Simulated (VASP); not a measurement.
Crystal: Th.

```
Th
1.0
    -2.05500    2.05500    2.05500
     2.05500   -2.05500    2.05500
     2.05500    2.05500   -2.05500
Th
1
Direct
  0.00000 0.00000 0.00000
```

This isn't the form of Th at room conditions, which is fcc.

Base run:

```yaml
Program: VASP 6.6.1
Functional: PBE
Potentials_or_basis: VASP PAW PBE potentials, release 64 (Th)
Cutoff: 520 eV
k_mesh: 11 × 11 × 11
Occupations: fermi-dirac, width 0.03 eV
Spin: no spin polarisation
```

Its results: band gap on the k mesh none (metal or under the smearing width); pressure -3.1 GPa.

Task: The run is repeated on the same cell with these changes: functional from PBE to PBEsol; further incar settings from ALGO = Normal; EDIFF = 1e-06; NBANDS = 12 to ALGO = Fast; EDIFF = 1e-07; NBANDS = 12. What comes out?

Result: Band gap on the k mesh none (metal or under the smearing width); pressure -5.9 GPa.

Caveats: spin-orbit coupling is left out, which moves the levels of the heavy elements; the PAW data sets were made with another functional, which shifts forces and pressure a little (some runs).

Wall-clock times: PBE single point, 20 s; PBEsol single point, 68 s. They ran on one MPI rank of Intel Xeon Platinum 8488C (Sapphire Rapids). Launch command: `mpirun -np 1 vasp_std > vasp.out`. This isn't a like-for-like benchmark. The hosts were shared, so the times are rough.
